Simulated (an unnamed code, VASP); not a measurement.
## One calculation of ZrB, two programs

The input INCAR:

```
SYSTEM = ZrB
  PREC = Accurate
  ENCUT = 600
  EDIFF = 1E-6
  ISMEAR = -1
  SIGMA = 0.05
  LREAL = .FALSE.
  LASPH = .TRUE.
  NELM = 80
  ALGO = Normal
  ISIF = 3
  LWAVE = .FALSE.
  LCHARG = .FALSE.
  GGA = B5
  ALDAX = 1.0
  AGGAX = 1.0
  AGGAC = 1.0
  ALDAC = 0.0
  IVDW = 13
  VDW_S6 = 1.0
  VDW_S8 = 2.34076671
  VDW_A1 = 0.44488865
  VDW_A2 = 4.0933009
  IBRION = 2
  NSW = 60
  EDIFFG = -0.01
```

File KPOINTS:

```
regular mesh
0
G
  10 10 10
  0 0 0
```

Contents of POSCAR:

```
ZrB
1.0
    0.0000000000      2.3250000000      2.3250000000
    2.3250000000      0.0000000000      2.3250000000
    2.3250000000      2.3250000000      0.0000000000
Zr B
1 1
Direct
    0.0000000000      0.0000000000      0.0000000000
    0.5000000000      0.5000000000      0.5000000000
```

Contents of input.yaml:

```yaml
crystal:
  lattice:
    - [0.0, 2.325, 2.325]
    - [2.325, 0.0, 2.325]
    - [2.325, 2.325, 0.0]
  atoms:
    - { symbol: Zr, position: [0.0, 0.0, 0.0] }
    - { symbol: B, position: [0.5, 0.5, 0.5] }
hamiltonian:
  xc: blyp
  pseudopotentials: { kind: paw }
  dispersion: d4
kpoints:
  mp_grid: { grid: [10, 10, 10] }
scf:
  occupations: { method: fermi_dirac, width: 0.05 }
output:
  forces: true
  stress: true
  eigenvalues: true
relax:
  f_tol: 0.01
  max_steps: 40
  cell: { stress_tol: 0.05 }
```

Alike in both runs: task relaxation of cell and atoms; functional BLYP; dispersion D4; k mesh 10 × 10 × 10; occupations fermi-dirac, width 0.05 eV; no spin polarisation.

```csv
,VASP,unnamed code
version,VASP 6.6.1,unnamed code
potentials or method,"VASP PAW PBE potentials, release 64 (Zr_sv, B)",unnamed-code PAW
plane-wave cutoff (eV),600,420
valence electrons in the cell,15,15
```

```tsv
	VASP	unnamed code	unnamed code less VASP
gap on the k mesh at the Fermi level, each at its own relaxed structure (eV)	none	none	-
relaxed volume (Å³/atom)	14.69	14.66	-0.033
relaxed cell length with the largest relative difference (Å)	3.464	3.461	-0.0026
energy change over the relaxation (meV/atom)	-195	-189	+5.4
```

A gap of «none» marks a metal or a gap that the smearing closes.

Caveats: the volume moved by over 15 %; the volume moved by +17 % from the deposited cell, more than functionals usually miss; pairwise dispersion overbinds metals, which lowers pressure and volume; the PAW data sets were made with another functional, which shifts forces and pressure a little (VASP); the plane-wave basis is chosen anew once the cell has moved, so the energies of steps on either side of that aren't comparable (unnamed code); the PAW data sets come from PBE, with cores solved anew for the run's functional, which leaves a small shift of forces and pressure (unnamed code). Zero-point motion and thermal expansion aren't in these numbers.

Run times:

|  | VASP | unnamed code |
| --- | --- | --- |
| wall time | not given | 5.7 s |
| run on | 1 core | 2 threads |
| processor | Intel Xeon Platinum 8488C (Sapphire Rapids) | Arm Neoverse V1 |
| launch command | `mpirun -np 1 vasp_std > vasp.out` | `dft run input.yaml --threads 2 --pin off --max-ram 5632MiB --backend cpu --events-out ev --progress --plain --runs-dir out` |

Each run was timed once on a shared host, so it is rough. The unnamed code's time covers its whole relaxation, of 7 steps. The unnamed code was a development build. These times show the scale of the cost.
